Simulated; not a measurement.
Crystal: SiS2.

```
S Si
1.0
    -2.77961    2.77961    4.33698
     2.77961   -2.77961    4.33698
     2.77961    2.77961   -4.33698
S Si
4 2
Direct
  0.65799 0.62500 0.53299
  0.37500 0.90799 0.03299
  0.87500 0.34201 0.96701
  0.09201 0.12500 0.46701
  0.00000 0.00000 0.00000
  0.75000 0.25000 0.50000
```

The cell comes from a database or a generator and needn't be the stable form of this composition.

```yaml
Program: an electronic-structure code
Task: relaxation of cell and atoms
Functional: PBEsol
Potentials_or_basis: built-in PAW
Cutoff: "420 eV (not typed: the program's choice for these potentials)"
k_mesh: 7 × 7 × 7
Occupations: fermi-dirac, width 0.05 eV
Spin: no spin polarisation
```

At the start: volume 22.34 Å³/atom.

Question: Where does the relaxation end?

Answer: It ends after 4 steps and the volume is 21.73 Å³/atom (-2.7 %); space group I-42d (No. 122, to 0.05 Å).

The path:
| step | energy change (eV) | largest force (eV/Å) | volume (Å³) |
| --- | --- | --- | --- |
| 1 | 0.0000 | 0.1811 | 134.03 |
| 2 | -0.0148 | 0.0161 | 129.77 |
| 3 | -0.0151 | 0.0019 | 130.36 |
| 4 | -0.0149 | 0.0019 | 130.36 |

Final structure:
```yaml
crystal:
  lattice:
    - [-2.75501, 2.75501, 4.29361]
    - [2.75501, -2.75501, 4.29361]
    - [2.75501, 2.75501, -4.29361]
  atoms:
    - { symbol: S, position: [0.65021, 0.62500, 0.52521] }
    - { symbol: S, position: [0.37500, 0.90021, 0.02521] }
    - { symbol: S, position: [0.87500, 0.34979, 0.97479] }
    - { symbol: S, position: [0.09979, 0.12500, 0.47479] }
    - { symbol: Si, position: [0.00000, 0.00000, 0.00000] }
    - { symbol: Si, position: [0.75000, 0.25000, 0.50000] }
```

Caveat: the plane-wave basis is chosen anew once the cell has moved, so the energies of steps on either side of that aren't comparable; the PAW data sets come from PBE, with cores solved anew for the run's functional, which leaves a small shift of forces and pressure.

Time and hardware: a run of the PBEsol cell relaxation behind this (6 atoms in its input) needed 30 s of wall time on one thread of Intel Xeon at 2.3 GHz, with a peak memory of 0.44 GiB. The command was `dft run input.yaml --threads 1 --pin off --max-ram 3584MiB --backend cpu --events-out ev --progress --plain --runs-dir out`. The host was shared, and the program was a development build.
